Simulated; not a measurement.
Two states of EuAg

```
Eu Ag
1.0
     8.04654    0.00000    0.00000
     0.00000    4.76965    0.00000
     0.00000    0.00000    6.26543
Eu Ag
4 4
Direct
  0.17900 0.25000 0.13500
  0.32100 0.75000 0.63500
  0.67900 0.25000 0.36500
  0.82100 0.75000 0.86500
  0.05600 0.25000 0.62000
  0.44400 0.75000 0.12000
  0.55600 0.25000 0.88000
  0.94400 0.75000 0.38000
```

Single point with PBE, with U_eff = 4.88 eV on Eu f (all-electron-ortho-atomic projectors). Cutoff 420 eV, PAW datasets, 3×5×4 Γ-centred k mesh, fermi-dirac filling (width 0.1 eV).

State A: Eu1 up, Eu2 down, Eu3 up, Eu4 down (collinear spin). State B: Eu1 up, Eu2 up, Eu3 up, Eu4 up (collinear spin).

**Question.** Which state is lower, and how do they differ?

**Answer.** State B is lower by 7.1 meV an atom at zero smearing. So small a gap isn't resolved on this mesh where a state is a metal.

| state | free energy (meV/atom) | largest moment in a small sphere (μB) | net moment (μB/cell) | gap on mesh (eV) | pressure (GPa) | largest force (eV/Å) |
| --- | --- | --- | --- | --- | --- | --- |
| A | 6.8 | 6.93 | 0.00 | metal | 0.7 | 0.38 |
| B | 0.0 | 6.95 | 29.19 | metal | 0.6 | 0.38 |

Origin: a database entry at a rescaled volume.

Cost: of two timed runs behind this (inputs of 8 atoms), the shorter took 3.9 min of wall time and the longer 5.5 min, on one thread (processor not recorded). The program was a development build.
